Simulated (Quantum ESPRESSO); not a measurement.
The system is Li3ClO.

```
Cl O Li
1.0
     3.90834    0.00000    0.00000
     0.00000    3.90834    0.00000
     0.00000    0.00000    3.90834
Cl O Li
1 1 3
Direct
  0.00000 0.00000 0.00000
  0.50000 0.50000 0.50000
  0.50000 0.50000 0.00000
  0.50000 0.00000 0.50000
  0.00000 0.50000 0.50000
```

The cell comes from a database or a generator and needn't be the stable form of this composition.

Base run:

- Program: Quantum ESPRESSO 7.5
- Functional: LDA
- Potentials or basis: GBRV 1.5 LDA
- Cutoff: 612 eV
- Density cutoff: 4898 eV
- k mesh: 7 × 7 × 7
- Occupations: fermi-dirac, width 0.05 eV
- Spin: no spin polarisation

Its results: band gap on the k mesh 4.61 eV, indirect (least direct gap 4.77 eV); pressure -5.4 GPa.

Task: The run is repeated on the same cell with these changes: functional from LDA to PBEsol; potentials or basis from GBRV 1.5 LDA to GBRV 1.5 PBEsol. What comes out?

Result: Band gap on the k mesh 4.64 eV, indirect (least direct gap 4.87 eV); pressure -2.7 GPa.

Caveats: some levels on the path didn't converge.

Wall-clock times with 5 atoms in the input: PBEsol band structure, 35 s; LDA band structure, 39 s. They ran on 2 MPI ranks of Intel Xeon Platinum 8488C (Sapphire Rapids). Each time covers all that its run computed. The hosts were shared with other jobs, which can slow a run.
